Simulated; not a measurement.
**Calculated quadrupolar parameters for SiO₂**

The cell is an entry of the Crystallography Open Database (COD; perhaps a calculated or model structure) whose atoms were relaxed with PBE, the cell held.

```
CELL_PARAMETERS angstrom
7.09000 0.00000 0.00000
0.00000 7.22000 0.00000
0.00000 0.00000 7.30000
ATOMIC_POSITIONS crystal
Si 0.50014 0.49964 0.46047
Si 0.99986 0.50036 0.96047
Si 0.49986 0.99964 0.03953
Si 0.00014 0.00036 0.53953
Si 0.70823 0.75035 0.74955
Si 0.79177 0.24965 0.24955
Si 0.29177 0.25035 0.75045
Si 0.20823 0.74965 0.25045
O 0.57682 0.67010 0.58529
O 0.92318 0.32990 0.08529
O 0.42318 0.17010 0.91471
O 0.07682 0.82990 0.41471
O 0.16572 0.08022 0.67152
O 0.33428 0.91978 0.17152
O 0.83428 0.58022 0.82848
O 0.66572 0.41978 0.32848
O 0.07563 0.66999 0.08678
O 0.42437 0.33001 0.58678
O 0.92437 0.16999 0.41322
O 0.57563 0.83001 0.91322
O 0.66630 0.07890 0.17097
O 0.83370 0.92110 0.67097
O 0.33370 0.57890 0.32903
O 0.16630 0.42110 0.82903
```

Atoms are numbered from 1 in the order listed; like atoms form one site, named after its first atom.

Method: Kohn–Sham DFT, PBE, plane waves and PAW (field gradients read without the response of the frozen cores, which leaves them typically 4 to 6 % off), scalar-relativistic, 420 eV cutoff, Γ-centred 3×3×3 k-points, Fermi–Dirac smearing 0.02 eV.

C_Q = eQV_zz/h, which is 24.18 MHz for Q = 1 b and V_zz = 10²¹ V/m²; η = (V_xx − V_yy)/V_zz.

¹⁷O: I = 5/2, Q = -25.58 mb. Quadrupole moments are those of Pyykkö's year-2017 table.

Task: Which values are expected at the nuclei?

Result: 

```
site   atoms (order as listed)                      first shell  V_zz (10²¹ V/m²)     η  C_Q (MHz)
 Si1                1, 2, 3, 4               4 O at 1.62–1.63 Å              0.49  0.17          –
 Si5                5, 6, 7, 8               4 O at 1.62–1.63 Å              0.35  0.88          –
  O9  9, 10, 11, 12, 17, 18, …  2 Si at 1.62–1.63 Å, angle 151°             10.37  0.09      -6.42
 O13            13, 14, 15, 16       2 Si at 1.62 Å, angle 151°             10.37  0.12      -6.41
 O21            21, 22, 23, 24  2 Si at 1.62–1.63 Å, angle 151°             10.36  0.12      -6.41
```

At O9, O13 and O21 V_zz runs parallel to the line that joins its two neighbours (within 2°) in each case.

Si has no stable isotope with a ground-state quadrupole moment in the table, so no C_Q is given.

The relaxation (14 steps) took 3.2 min of wall time (3.2 min of CPU time) and 0.72 GiB at its peak, on 1 thread of Intel Xeon Platinum 8488C (Sapphire Rapids) (x86_64; 8 cores open to the job, memory cap 3.0 GiB, no GPU), a shared host with a load of 0.5 a core.
